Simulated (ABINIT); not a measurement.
Input of an ABINIT 10.8.3 (patched build) run:

run.abi

```
# Pseudopotentials
pp_dirpath "./"
pseudos "Bi.GGA_PBE-JTH.xml, In.GGA_PBE-JTH.xml"

# Structure
acell 3*1.0 Angstrom
rprim
     4.9589000000     0.0000000000     0.0000000000
     0.0000000000     4.9589000000     0.0000000000
     0.0000000000     0.0000000000     4.8396000000
ntypat 2
znucl 83 49
natom 4
typat 1 1 2 2
xred
     0.5000000000     0.0000000000     0.6082000000
     0.0000000000     0.5000000000     0.3918000000
     0.5000000000     0.5000000000     0.0000000000
     0.0000000000     0.0000000000     0.0000000000

# Plane-wave basis
ecut 17.0
pawecutdg 34.0

# k points
kptopt 1
ngkpt 5 5 5
nshiftk 1
shiftk 0.0 0.0 0.0

# Exchange and correlation
ixc -116133

# Bands and occupations
nband 34
occopt 3
tsmear 0.00183747

# SCF cycle
nstep 100
tolvrs 1.0e-9

# Output
iomode 3
prtwf 0
prtden 0
prteig 0
prtebands 0
enunit 1
```

Potentials or basis: JTH PAW PBE v2.0.

Run with:

```sh
$ abinit run.abi > log 2>&1
```

Estimate the largest force.

0.129 eV/Å.

Estimate the band gap on the k mesh.

none (metal or under the smearing width).

Forces on the atoms (eV/Å):
```
Bi   0.000  0.000 -0.129
Bi   0.000  0.000  0.129
In   0.000  0.000  0.000
In   0.000  0.000  0.000
```

Caveat: the PAW data sets were made with another functional, which shifts forces and pressure a little; spin-orbit coupling is left out, which moves the levels of the heavy elements.

The PBEsol single point behind this (4 atoms in its input) took 46 s on one thread of AMD EPYC 9R45 (Zen 5). The host was shared, so the time is rough.
